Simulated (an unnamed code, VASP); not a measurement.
One calculation of GaN, two programs

```xyz
2
Lattice="0.0000 2.1182 2.1182 2.1182 0.0000 2.1182 2.1182 2.1182 0.0000" Properties=species:S:1:pos:R:3 pbc="T T T"
Ga    0.0000    0.0000    0.0000
N     3.1772    3.1772    3.1772
```

Alike in both runs: functional PBEsol; k mesh 10 × 10 × 10; no spin polarisation.

The unnamed code relaxed the structure, and its values are those at the end. VASP's run is a single point on that final structure, the one shown.

|  | VASP | unnamed code |
| --- | --- | --- |
| version | VASP 6.6.1 | unnamed code |
| potentials or method | VASP PAW PBE potentials, release 64 (Ga_d, N) | scalar-relativistic, plane waves, PAW |
| plane-wave cutoff (eV) | 520 | 420 |
| occupations | gaussian, width 0.01 eV | fixed |
| valence electrons in the cell | 18 | 18 |

```tsv
	VASP	unnamed code	unnamed code less VASP
gap on the k mesh at the Fermi level (eV)	2.86	2.83	-0.028
least direct gap on the mesh (eV)	2.86	2.83	-0.028
```

 A k mesh can miss the band edges.

Cost of the runs:

- unnamed code: 55 s of wall time on 1 thread of an Intel Xeon at 2.5 GHz (Skylake/Cascade Lake), started by `dft run input.yaml --threads 1 --pin off --max-ram 3072MiB --backend cpu --events-out ev --progress --plain --runs-dir out`.

Each time is that of a single run on a host shared with other jobs, which can slow it. The unnamed code's time covers its whole relaxation, of 7 steps. The unnamed code was a development build. These times show the scale of the cost.
